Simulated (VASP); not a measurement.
# Zn8Cl15 (a cell with a defect) in VASP: single point with PBE

Aim: the single point of Zn8Cl15 (a cell with a defect) with PBE.

Everything below comes from runs of VASP 6.6.1. Logs are shortened: lines on timing, memory, paths and dates and some standing lists are left out, and cuts for length are marked.

**1. The cell of the first run**

The cell holds a defect, 23 atoms: a = 8.277 Å, b = 8.277 Å, c = 10.104 Å, α = 90.00°, β = 90.00°, γ = 90.00°.

**2. Single point, PBE**

File INCAR:

```
  ALGO = Normal
  EDIFF = 1E-6
  ENCUT = 400
  GGA = PE
  GGA_COMPAT = F
  ISIF = 2
  ISMEAR = 0
  LASPH = T
  LCHARG = F
  LREAL = F
  LWAVE = F
  NBANDS = 118
  NELECT = 200.0
  NELM = 120
  PREC = Accurate
  SIGMA = 0.05
```

File KPOINTS:

```
k-points
0
Gamma
  2 2 2
```

File POSCAR:

```
Zn8Cl15
1.0
    5.8527458392     -5.8527458392      0.0000000000
   -5.8527458392     -5.8527458392      0.0000000000
    0.0000000000      0.0000000000    -10.1037666094
Zn Cl
8 15
Direct
    0.0130114141      0.5224054801      0.5093222358
    0.4827465736      0.4968582405     -0.0066360401
    0.4968561902     -0.0108801923      0.5004370346
    0.0692115310     -0.0081554028     -0.0295040465
    0.7222749998      0.2988440038      0.2792044897
    0.2582516893      0.2471811590      0.7404656391
    0.2576801627      0.7370881324      0.2485698747
    0.7341900055      0.7608364727      0.7548279067
    0.4836980074      0.2634786376      0.8706074022
    0.4838499019      0.7550942107      0.3783709727
    0.9369591044      0.7689318183      0.9173026613
    0.7136314500      0.4886695200      0.1212895198
    0.2517441455      0.4718283650      0.6076469536
    0.2618673426      0.9735461195      0.1220841739
    0.7293751715      0.9848875482      0.6243138073
    0.0270319273      0.2279318181      0.8726616856
    0.4892764146      0.2143478522      0.3621680054
    0.4942867979      0.7250258454      0.8627352884
    0.0172877830      0.7307458956      0.3647465487
    0.2632767666      0.0101704399      0.6233275414
    0.9650116638      0.2480063273      0.3504286210
    0.7896469669      0.5227768442      0.6386703345
    0.2548227859      0.5101972787      0.1202926638
```

Potentials or basis: VASP PAW PBE potentials, release 64 (Zn, Cl).

Launch:

```sh
$ cat potpaw_PBE.64/Zn/POTCAR potpaw_PBE.64/Cl/POTCAR > POTCAR
$ mpirun -np 1 vasp_std > vasp.out
```

OUTCAR:

```text
EDIFF = 1E-6
   ENCUT = 400
   GGA = PE
   ISIF = 2
   ISMEAR = 0
   LASPH = T
   LREAL = F
   NELECT = 200.0
   NELM = 120
   PREC = Accurate

 ion  position               nearest neighbor table
   1  0.013  0.522  0.509-  13 2.25  19 2.26  22 2.26  21 2.81
   2  0.483  0.497  0.993-  23 2.28   9 2.30  18 2.31  12 2.31
   3  0.497  0.989  0.500-  15 2.30  10 2.30  20 2.30  17 2.33
   4  0.069  0.992  0.970-  11 2.21  14 2.22  16 2.22
   5  0.722  0.299  0.279-  21 2.18  17 2.22  12 2.24
   6  0.258  0.247  0.740-   9 2.29  20 2.29  13 2.29  16 2.34
   7  0.258  0.737  0.249-  23 2.28  10 2.29  19 2.31  14 2.34
   8  0.734  0.761  0.755-  15 2.28  18 2.28  22 2.34  11 2.35
   9  0.484  0.263  0.871-   6 2.29   2 2.30
  10  0.484  0.755  0.378-   7 2.29   3 2.30
  11  0.937  0.769  0.917-   4 2.21   8 2.35
  12  0.714  0.489  0.121-   5 2.24   2 2.31
  13  0.252  0.472  0.608-   1 2.25   6 2.29
  14  0.262  0.974  0.122-   4 2.22   7 2.34
  15  0.729  0.985  0.624-   8 2.28   3 2.30
  16  0.027  0.228  0.873-   4 2.22   6 2.34
  17  0.489  0.214  0.362-   5 2.22   3 2.33
  18  0.494  0.725  0.863-   8 2.28   2 2.31
  19  0.017  0.731  0.365-   1 2.26   7 2.31
  20  0.263  0.010  0.623-   6 2.29   3 2.30
  21  0.965  0.248  0.350-   5 2.18   1 2.81
  22  0.790  0.523  0.639-   1 2.26   8 2.34
  23  0.255  0.510  0.120-   7 2.28   2 2.28

  LATTYP: Found a simple tetragonal cell.
 ALAT       =     8.2770325429
 C/A-ratio  =     1.2206991524

  Lattice vectors:

 A1 = (   5.8527458392,  -5.8527458392,   0.0000000000)
 A2 = (  -5.8527458392,  -5.8527458392,   0.0000000000)
 A3 = (   0.0000000000,   0.0000000000, -10.1037666094)

Analysis of symmetry for initial positions (statically):
=====================================================================
 Subroutine PRICEL returns:
 Original cell was already a primitive cell.

 Routine SETGRP: Setting up the symmetry group for a
 simple tetragonal supercell.

 Subroutine GETGRP returns: Found  1 space group operations
 (whereof  1 operations were pure point group operations)
 out of a pool of 16 trial point group operations.

The static configuration has the point symmetry C_1 .

Analysis of symmetry for dynamics (positions and initial velocities):
=====================================================================
 Subroutine PRICEL returns:
 Original cell was already a primitive cell.

 Routine SETGRP: Setting up the symmetry group for a
 simple tetragonal supercell.

 Subroutine GETGRP returns: Found  1 space group operations
 (whereof  1 operations were pure point group operations)
 out of a pool of 16 trial point group operations.

The dynamic configuration has the point symmetry C_1 .

 Subroutine INISYM returns: Found  1 space group operations
 (whereof  1 operations are pure point group operations),
 and found     1 'primitive' translations

----------------------------------------------------------------------------------------

                                     Primitive cell

  volume of cell :     692.2017

  direct lattice vectors                    reciprocal lattice vectors
     5.852745839 -5.852745839  0.000000000     0.085429987 -0.085429987  0.000000000
    -5.852745839 -5.852745839  0.000000000    -0.085429987 -0.085429987  0.000000000
     0.000000000  0.000000000-10.103766609     0.000000000  0.000000000 -0.098972991

  length of vectors
     8.277032543  8.277032543 10.103766609     0.120816246  0.120816246  0.098972991

  position of ions in fractional coordinates (direct lattice)
     0.013011414  0.522405480  0.509322236
     0.482746574  0.496858241  0.993363960
     0.496856190  0.989119808  0.500437035
     0.069211531  0.991844597  0.970495953
     0.722275000  0.298844004  0.279204490
     0.258251689  0.247181159  0.740465639
[... 15 lines left out ...]
     0.789646967  0.522776844  0.638670334
     0.254822786  0.510197279  0.120292664

  ion indices of the primitive-cell ions
   primitive index   ion index
                 1           1
                 2           2
                 3           3
                 4           4
                 5           5
                 6           6
[... 15 lines left out ...]
                22          22
                23          23

----------------------------------------------------------------------------------------

 KPOINTS: k-points

Automatic generation of k-mesh.
 Grid dimensions read from file:
 generate k-points for:    2    2    2

 Generating k-lattice:

  Cartesian coordinates                     Fractional coordinates (reciprocal lattice)
     0.042714993 -0.042714993  0.000000000     0.500000000  0.000000000  0.000000000
    -0.042714993 -0.042714993  0.000000000     0.000000000  0.500000000  0.000000000
     0.000000000  0.000000000 -0.049486495     0.000000000  0.000000000  0.500000000

  Length of vectors
     0.060408123  0.060408123  0.049486495

  Shift w.r.t. Gamma in fractional coordinates (k-lattice)
     0.000000000  0.000000000  0.000000000

 Subroutine IBZKPT returns following result:
 ===========================================

 Found      8 irreducible k-points:

 Following reciprocal coordinates:
            Coordinates               Weight
  0.000000  0.000000  0.000000      1.000000
  0.500000  0.000000  0.000000      1.000000
  0.000000  0.500000  0.000000      1.000000
  0.500000  0.500000  0.000000      1.000000
  0.000000  0.000000  0.500000      1.000000
  0.500000  0.000000  0.500000      1.000000
  0.000000  0.500000  0.500000      1.000000
  0.500000  0.500000  0.500000      1.000000
   k-points           NKPTS =      8   k-points in BZ     NKDIM =      8   number of bands    NBANDS=    118
   number of dos      NEDOS =    301   number of ions     NIONS =     23
   total plane-waves  NPLWV = 204120
   dimension x,y,z NGX =    54 NGY =   54 NGZ =   70
   dimension x,y,z NGXF=   108 NGYF=  108 NGZF=  140
   ions per type =               8  15
   NGX,Y,Z   is equivalent  to a cutoff of  10.85, 10.85, 11.52 a.u.
   NGXF,Y,Z  is equivalent  to a cutoff of  21.69, 21.69, 23.04 a.u.
 SYSTEM =  unknown system
   PREC   = accura    normal or accurate (medium, high low for compatibility)
   ISTART =      0    job   : 0-new  1-cont  2-samecut
   ICHARG =      2    charge: 1-file 2-atom 10-const
   ISPIN  =      1    spin polarized calculation?
   LNONCOLLINEAR =      F non collinear calculations
   LSORBIT =      F    spin-orbit coupling
   LASPH  =      T    aspherical Exc in radial PAW
   ENCUT  =  400.0 eV  29.40 Ry    5.42 a.u.  13.50 13.50 16.48*2*pi/ulx,y,z
   NELM   =    120;   NELMIN=  2; NELMDL= -5     # of ELM steps
   EDIFF  = 0.1E-05   stopping-criterion for ELM
   LREAL  =      F    real-space projection
   EDIFFG = 0.1E-04   stopping-criterion for IOM
   NSW    =      0    number of steps for IOM
   IBRION =     -1    ionic relax: 0-MD 1-quasi-New 2-CG
   NFREE  =      0    steps in history (QN), initial steepest desc. (CG)
   ISIF   =      2    stress and relaxation
   ISYM   =      2    0-nonsym 1-usesym 2-fastsym
   POTIM  = 0.5000    time-step for ionic-motion
   TEBEG  =    0.0;   TEEND  =   0.0 temperature during run
   PSTRESS=    0.0 pullay stress
   NELECT =     200.0000    total number of electrons
   NUPDOWN=      -1.0000    fix difference up-down
   EMIN   =  10.00;   EMAX   =-10.00  energy-range for DOS
   EFERMI =   0.00;   METHOD = LEGACY
   ISMEAR =     0;   SIGMA  =   0.05  broadening in eV -4-tet -1-fermi 0-gaus
   EFERMI_NEDOS =   21; number of points for ismear=-14 and -15
   IALGO  =     38    algorithm
   IMIX   =      4    mixing-type and parameters
     AMIX     =   0.40;   BMIX     =  1.00
     AMIX_MAG =   1.60;   BMIX_MAG =  1.00
  volume/ion in A,a.u.               =      30.10       203.10
  Fermi-wavevector in a.u.,A,eV,Ry     =   1.082282  2.045217 15.936985  1.171335
  Thomas-Fermi vector in A             =   2.218320
   LORBIT       =      0    0 simple, 1 ext, 2 COOP (PROOUT), +10 PAW based schemes
   GGA     = PE    functional components
   LHFCALC =     F    Hartree Fock is set to
   AEXX    =    0.0000 exact exchange contribution
   IVDW    =     0    specifies the selected vdW correction
   LEPSILON=     F    determine dielectric tensor
   LRPA    =     F    only Hartree local field effects (RPA)
 non-spin polarized calculation
 Gauss-broadening in eV      SIGMA  =   0.05
  energy-cutoff  :      400.00
  volume of cell :      692.20
 maximum number of plane-waves:     12649
 NGX is ok and might be reduce to    54
   NGX = 27   NGY = 27   NGZ = 33

 number of electron     200.0000037 magnetization

 Free energy of the ion-electron system (eV)
  ---------------------------------------------------
  ext. energy  EPLUGINS =         0.00000000
  ---------------------------------------------------
  free energy    TOTEN  =       -61.74142591 eV

  energy without entropy =      -61.74142591  energy(sigma->0) =      -61.74142591

 E-fermi :  -1.9183     XC(G=0):  -7.3400

 val. band max:       -2.1439876331   @ k =   0.0000   0.0000   0.0000
 cond. band min:       1.6763693710   @ k =   0.0000   0.0000   0.0000
 fundamental gap:      3.8203570041
 Fermi energy:        -1.9183294533

 k-point     1 :       0.0000    0.0000    0.0000
  band No.  band energies     occupation
      1     -15.9157      2.00000
      2     -15.7270      2.00000
      3     -15.6818      2.00000
      4     -15.6409      2.00000
      5     -15.6140      2.00000
      6     -15.5482      2.00000
[... 104 lines left out ...]
    111       4.6044      0.00000
    112       4.8095      0.00000

 k-point     2 :       0.5000    0.0000    0.0000
  band No.  band energies     occupation
      1     -15.8775      2.00000
      2     -15.7759      2.00000
      3     -15.6811      2.00000
      4     -15.6258      2.00000
      5     -15.6208      2.00000
      6     -15.5410      2.00000
[... 682 lines left out ...]
 k-point     8 :       0.5000    0.5000    0.5000
  band No.  band energies     occupation
      1     -15.8514      2.00000
      2     -15.7568      2.00000
      3     -15.6927      2.00000
      4     -15.6722      2.00000
      5     -15.6122      2.00000
      6     -15.5478      2.00000
[... 104 lines left out ...]
    111       4.9824      0.00000
    112       5.2431      0.00000
 [bands above 112 left out]

------------------------ aborting loop because EDIFF is reached ----------------------------------------

  FORCE on cell =-STRESS in cart. coord.  units (eV):
  Direction    XX          YY          ZZ          XY          YZ          ZX
  --------------------------------------------------------------------------------------
  -------------------------------------------------------------------------------------
  Total       -5.5739450     -5.7679955     -6.3641602     -0.7088469     -0.6876343     -0.5219184
  in kB      -12.9015125    -13.3506641    -14.7305530     -1.6407046     -1.5916056     -1.2080380
  external PRESSURE =     -13.6609098 kB  Pullay stress =       0.0000000 kB

 VOLUME and BASIS-vectors are now :
 -----------------------------------------------------------------------------
  energy-cutoff  :      400.00
  volume of cell :      692.20
      direct lattice vectors                 reciprocal lattice vectors
     5.852745839 -5.852745839  0.000000000     0.085429987 -0.085429987  0.000000000
    -5.852745839 -5.852745839  0.000000000    -0.085429987 -0.085429987  0.000000000
     0.000000000  0.000000000-10.103766609     0.000000000  0.000000000 -0.098972991

 POSITION                                       TOTAL-FORCE (eV/Angst)
 -----------------------------------------------------------------------------------
     -2.98135     -3.13366     -5.14607         0.146292      0.253760      0.207057
     -0.08259     -5.73338    -10.03672        -0.016546     -0.001705      0.037156
     -2.88109     -8.69704     -5.05630         0.028522      0.022909     -0.021453
     -5.39994     -6.21009     -9.80566         0.054706      0.005658      0.079589
      2.47823     -5.97635     -2.82102        -0.076378     -0.075175     -0.088294
      0.06479     -2.95817     -7.48149        -0.010052     -0.025470      0.025717
[... 15 lines left out ...]
      1.56192     -7.68128     -6.45298         0.003306      0.056348      0.028835
     -1.49464     -4.47747     -1.21541         0.008821      0.008183      0.004966
 -----------------------------------------------------------------------------------
    total drift:                               -0.001099     -0.002027     -0.002550

  FREE ENERGIE OF THE ION-ELECTRON SYSTEM (eV)
  ---------------------------------------------------
  free  energy   TOTEN  =       -61.7414259067 eV

  energy  without entropy=      -61.7414259067  energy(sigma->0) =      -61.74142591
```

Run time: 13 min. Hardware: 1 thread of AMD EPYC 7R43 (Zen 3), shared host; peak memory 0.61 GiB.

Results:

```
Free energy   : -61.7414 eV
Largest force : 0.577 eV/Å
```

Forces in eV/Å, atoms in the order of the input:
```
Zn   0.146  0.254  0.207
Zn  -0.017 -0.002  0.037
Zn   0.029  0.023 -0.021
Zn   0.055  0.006  0.080
Zn  -0.076 -0.075 -0.088
Zn  -0.010 -0.025  0.026
Zn  -0.019  0.017 -0.012
Zn   0.058  0.015  0.045
Cl   0.028  0.006 -0.001
Cl   0.017 -0.009  0.018
Cl   0.039  0.036  0.017
Cl   0.042 -0.020  0.024
Cl  -0.009  0.016  0.008
Cl  -0.049  0.003 -0.026
Cl   0.002 -0.017  0.009
Cl  -0.015  0.009  0.011
Cl  -0.003  0.021  0.027
Cl   0.001 -0.001 -0.004
Cl  -0.008  0.004  0.006
Cl   0.009  0.023  0.000
Cl  -0.232 -0.351 -0.394
Cl   0.003  0.056  0.029
Cl   0.009  0.008  0.005
```

Levels at points of the mesh, in eV from the Fermi level:
```
           k point  band 96  band 97  band 98  band 99  band 100  band 101  band 102  band 103  band 104  band 105
(0.00, 0.00, 0.00)    -0.55    -0.44    -0.39    -0.37     -0.23      3.59      4.88      4.94      5.10      5.17
(0.50, 0.00, 0.00)    -0.57    -0.53    -0.47    -0.41     -0.30      4.17      4.45      4.94      5.19      5.42
(0.00, 0.50, 0.00)    -0.54    -0.52    -0.48    -0.43     -0.32      4.29      4.33      5.01      5.25      5.35
(0.50, 0.50, 0.00)    -0.54    -0.50    -0.48    -0.45     -0.30      4.51      4.64      4.84      5.00      5.57
(0.00, 0.00, 0.50)    -0.53    -0.50    -0.48    -0.45     -0.31      4.17      4.23      4.92      5.06      5.18
(0.50, 0.00, 0.50)    -0.49    -0.45    -0.44    -0.42     -0.28      4.43      4.46      4.72      4.86      5.51
(0.00, 0.50, 0.50)    -0.51    -0.48    -0.45    -0.38     -0.25      4.41      4.51      4.64      4.88      5.46
(0.50, 0.50, 0.50)    -0.54    -0.51    -0.48    -0.47     -0.31      4.55      4.65      4.84      5.11      5.49
```

Caveat: the cell carries a net charge on a neutralising background, which shifts energy and pressure; the cell is charged against a uniform background, so pressure and absolute levels hang on convention.
